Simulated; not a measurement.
# GdZn: the change of energy less free atoms and pressure with volume per atom

All results are calculated. Periodic Kohn-Sham DFT of a crystal at fixed atoms; pressure and stress are positive in compression; the energy is the free energy less that of spherical unpolarised free atoms; site moments are those in the method's own spheres, positive along +z.

Cell of the first row (space group Pm-3m, No. 221):
```
CELL_PARAMETERS angstrom
3.56910 0.00000 0.00000
0.00000 3.56910 0.00000
0.00000 0.00000 3.56910
ATOMIC_POSITIONS crystal
Gd 0.00000 0.00000 0.00000
Zn 0.50000 0.50000 0.50000
```

Settings of every row: method all-electron LAPW; functional PBE; relativity scalar; k mesh 10x10x10; filling fermi-dirac; smearing width 0.05 eV; basis error target 0.5 meV/atom; nucleus gaussian.

Atom:
| element | start moment (bohr magneton) |
| --- | --- |
| Gd | 7 |
| Zn | 0 |

Limits: no spin-orbit coupling on heavy atoms; open f shell, the state may not be the lowest; with one magnetic atom in the cell only parallel moments are possible.

| row | volume per atom (Å³) | energy less free atoms (eV/atom) | pressure (GPa) | cell moment (bohr magneton) |
| --- | --- | --- | --- | --- |
| 1 | 22.732 | -7.9646 | 1.819 | 7.522 |
| 2 | 23.206 | -7.9681 | 0.596 | 7.52 |
| 3 | 23.68 | -7.9682 | -0.504 | 7.518 |
| 4 | 24.153 | ? | ? | ? |
| 5 | 24.627 | -7.9595 | -2.386 | 7.51 |

Question: what energy less free atoms and pressure should row 4 give?

Worked fit of energy less free atoms. Take u = (V_r/V)^(2/3) − 1 with V_r = 23.443 Å³ an atom, which is twice the finite (Eulerian) strain; such expansions in the strain, on which the Birch-Murnaghan equation of state is built, carry the rest volume and the bulk modulus. The shown rows have u = 0.02074, 0.0068, -0.00668, -0.03231. Least squares give energy less free atoms = −7.96855 + 0.0065 × u + 8.875 × u² eV/atom; a straight line predicts inner rows, each left out in turn, worse (root mean square 0.0039 against 2.7e-06 eV/atom). All shown rows lie on it to the printed digit. The withheld row has u = -0.01969, so the fit gives −7.96855 + 0.0065 × (-0.01969) + 8.875 × (-0.01969)² = -7.9652 eV/atom.

The calculation gave -7.9653 eV/atom. The fit lies 0.0001 eV/atom (1.1 % of the column's range) above it, one unit of the last digit.

Worked fit of pressure. Take u = (V_r/V)^(2/3) − 1 with V_r = 23.443 Å³ an atom, which is twice the finite (Eulerian) strain; such expansions in the strain, on which the Birch-Murnaghan equation of state is built, carry the rest volume and the bulk modulus. The shown rows have u = 0.02074, 0.0068, -0.00668, -0.03231. Least squares give pressure = 0.0315 + 81.729 × u + 213.92 × u² GPa; a straight line predicts inner rows, each left out in turn, worse (root mean square 0.094 against 0.0023 GPa). The rows lie off it by 0.000, -0.001, 0.001, 0.000. The withheld row has u = -0.01969, so the fit gives 0.0315 + 81.729 × (-0.01969) + 213.92 × (-0.01969)² = -1.495 GPa.

The calculation gave -1.494 GPa. The fit lies 0.001 GPa (0.024 % of the column's range) below it, one unit of the last digit.

The other values of row 4: cell moment 7.514 bohr magneton.

Timing: 5 timed runs behind this (inputs of 2 atoms) took 56 to 77 s of wall time each (median 62 s), on one thread of Arm Neoverse V1. Launch command: `dft run input.yaml --threads 1 --pin off --max-ram 3072MiB --backend cpu --events-out ev --progress --plain --runs-dir out`. The hosts were shared with other jobs. The program was a development build.
